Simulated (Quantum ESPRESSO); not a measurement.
# ZrPbO3 under changes of volume

One of the cells (14.359 Å³/atom); the others are scaled copies at fixed shape and fractional positions:

```xyz
5
Lattice="4.1340 0.0000 0.0000 0.0000 2.9450 2.9485 0.0000 -2.9450 2.9485" Properties=species:S:1:pos:R:3 pbc="T T T"
Pb    0.0000    0.0000    0.0000
Zr    2.0670    0.0000    3.1313
O     0.0000    0.0000    3.0664
O     2.0670   -1.4136    1.6394
O     2.0670    1.4136    1.6394
```

- Program: Quantum ESPRESSO 7.5
- Functional: PBEsol
- Potentials or basis: GBRV 1.5 PBEsol
- Cutoff: 612 eV
- Density cutoff: 4898 eV
- k mesh: 7 × 7 × 7
- Occupations: fermi-dirac, width 0.05 eV
- Spin: no spin polarisation

```tsv
volume (Å³/atom)	energy over the lowest point (meV/atom)	pressure (GPa)	gap on the mesh (eV)
13.497	21.25	9.9	2.75
13.784	7.19	5.6	2.73
14.072	0.35	1.8	2.67
14.359	0.00	-1.6	2.60
14.646	5.46	-4.7	2.53
14.933	?	?	?
15.220	31.50	-9.9	2.40
```

Task: What does the run at 14.933 Å³/atom give?

Result: Energy over the lowest point 16.14 meV/atom; pressure -7.4 GPa; gap on the mesh 2.46 eV.

Worked out: A Birch-Murnaghan fit of order 3 (a polynomial in V^(-2/3)) to the other rows has its minimum at 14.23 Å³/atom with B0 = V·E''(V) = 169 GPa and B' = 4.4 at fixed shape and positions, which overstates the stiffness. It gives 16.14 meV/atom at 14.933 Å³/atom, against the run's 16.14, and -dE/dV = -7.3 GPa, against -7.4. A parabola through the other rows of the gap, of slope -3.79 eV per unit of ln V there, gives 2.47 eV, against the run's 2.46.

Energies are extrapolated to zero smearing.

Caveats: spin-orbit coupling is left out, which as a rule narrows the gap of such compounds by several tenths of an eV; an odd mesh through Γ misses points on the zone boundary, where band edges often lie.

Time and hardware: 7 timed runs behind this (PBEsol single point; inputs of 5 atoms) took 48 to 63 s of wall time each (median 52 s), on 2 MPI ranks of Intel Xeon Platinum 8488C (Sapphire Rapids). Launch command: `OMP_NUM_THREADS=1 mpirun -n 2 pw.x -nk 2 -in pw.in > pw.out`. The hosts were shared, so the times are rough.
